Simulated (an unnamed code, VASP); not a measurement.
This is a calculation of Sr3SnO for the unnamed code.

Contents of input.yaml:

```yaml
crystal:
  lattice:
    - [5.1539082729, 0.0, 0.0]
    - [0.0, 5.1539082729, 0.0]
    - [0.0, 0.0, 5.1539082729]
  atoms:
    - { symbol: Sn, position: [0.0, 0.0, 0.0] }
    - { symbol: Sr, position: [0.5, 0.5, 0.0] }
    - { symbol: Sr, position: [0.5, 0.0, 0.5] }
    - { symbol: Sr, position: [0.0, 0.5, 0.5] }
    - { symbol: O, position: [0.5, 0.5, 0.5] }
hamiltonian:
  xc: pbe
  pseudopotentials: { kind: paw }
kpoints:
  mp_grid: { grid: [5, 5, 5] }
scf:
  occupations: { method: fermi_dirac, width: 0.05 }
output:
  forces: true
  stress: true
  eigenvalues: true
```

Potentials or basis: unnamed-code PAW.

Run with:

```bash
$ dft run input.yaml --threads 2 --pin off --max-ram 5120MiB --backend cpu --events-out ev --progress --plain --runs-dir out
```

Set up the same calculation for VASP 6.6.1. Potentials there: VASP PAW PBE potentials, release 64 (Sn_d, Sr_sv, O).

As run (the cutoff follows the program's own potentials):

File INCAR:

```
PREC = Accurate
ENCUT = 520
EDIFF = 1E-7
ISMEAR = -1
SIGMA = 0.05
LREAL = F
LASPH = T
NELM = 80
ALGO = Normal
ISIF = 2
LWAVE = F
LCHARG = F
GGA = PE
NBANDS = 33
```

File KPOINTS:

```
regular mesh
0
Gamma
  5 5 5
```

File POSCAR:

```
Sr3SnO
1.0
    5.1539082729      0.0000000000      0.0000000000
    0.0000000000      5.1539082729      0.0000000000
    0.0000000000      0.0000000000      5.1539082729
Sn Sr O
1 3 1
Direct
    0.0000000000      0.0000000000      0.0000000000
    0.5000000000      0.5000000000      0.0000000000
    0.5000000000      0.0000000000      0.5000000000
    0.0000000000      0.5000000000      0.5000000000
    0.5000000000      0.5000000000      0.5000000000
```

Potentials or basis: VASP PAW PBE potentials, release 64 (Sn_d, Sr_sv, O).

The run is started by

```console
$ cat potpaw_PBE.64/Sn_d/POTCAR potpaw_PBE.64/Sr_sv/POTCAR potpaw_PBE.64/O/POTCAR > POTCAR
$ mpirun -np 1 vasp_std > vasp.out
```

Both were run:

|  | VASP | unnamed code | unnamed code less VASP |
| --- | --- | --- | --- |
| gap on the k mesh at the Fermi level (eV) | none | none | - |
| pressure (GPa) | 0.7 | 0.5 | -0.18 |

A gap of «none» marks a metal or a gap that the smearing closes. With one functional, cell and mesh, what is left measures potentials, basis and numerics.

Time and hardware:

- unnamed code: 1.6 s of wall time on 2 threads of an Arm Neoverse V1, started by `dft run input.yaml --threads 2 --pin off --max-ram 5120MiB --backend cpu --events-out ev --progress --plain --runs-dir out`.

Each time is that of a single run on a shared host, so it is rough. A run may also have computed things that aren't shown. The unnamed code was a development build. These times show the scale of the cost.
